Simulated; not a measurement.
A plane-wave DFT run (scalar-relativistic PAW potentials unless the input names others): input and command.

```yaml
crystal:
  lattice:
    - [0.0, 0.0, 4.3376638211]
    - [2.5076849351, 3.3394821895, 2.1688319106]
    - [-2.5076849351, 3.3394821895, 2.1688319106]
  atoms:
    - { symbol: B, position: [0.5154838145, 0.75, 0.25] }
    - { symbol: B, position: [0.5001068737, 0.25, 0.75] }
    - { symbol: B, position: [0.0001068737, 0.5, 0.5] }
    - { symbol: B, position: [0.0001068737, 1.0, 0.0] }
    - { symbol: "N", position: [0.1665931163, 0.75, 0.25] }
    - { symbol: "N", position: [0.1665931163, 0.25, 0.75] }
    - { symbol: "N", position: [0.6665931163, 0.5, 0.5] }
    - { symbol: "N", position: [0.6665931163, 0.0, 0.0] }
basis:
  ecutwfc: 420
kpoints:
  mp_grid: { grid: [6, 6, 6] }
hamiltonian:
  xc: pbe
  dispersion: d3bj
  pseudopotentials: { kind: nc }
scf:
  occupations: { method: gaussian, width: 0.05 }
  max_iter: 80
output:
  forces: true
  eigenvalues: true
  stress: true
magnetization:
  spin_polarized: true
  spin_orbit: true
```

```bash
dft run input.yaml --threads 1 --pin off --max-ram 2560MiB --backend cpu --events-out ev --progress --plain --runs-dir out
```

Question: Will this input run?

Answer: The program refuses it, because of spin-orbit coupling on scalar files and without noncollinear: true (magnetization: not typed → {"spin_polarized": true, "spin_orbit": true}; hamiltonian.pseudopotentials: not typed → {"kind": "nc"}). Without those keys it is accepted.

Abridged log:
```
Error: 2 input errors — fix all and re-run
  1. inconsistent input (magnetization.spin_orbit, magnetization.noncollinear): true requires noncollinear: true — spin–orbit coupling acts on 2-spinor wavefunctions; set both flags
  2. inconsistent input (magnetization.spin_orbit, hamiltonian.pseudopotentials.kind): true requires a fully-relativistic hamiltonian.pseudopotentials.kind (nc_fr or paw_fr), or kind: all_electron without datasets and paw, which then solves Dirac's equation on LAPW. paw_fr resolves this project's PAW files (source: dft) by j as it reads them
```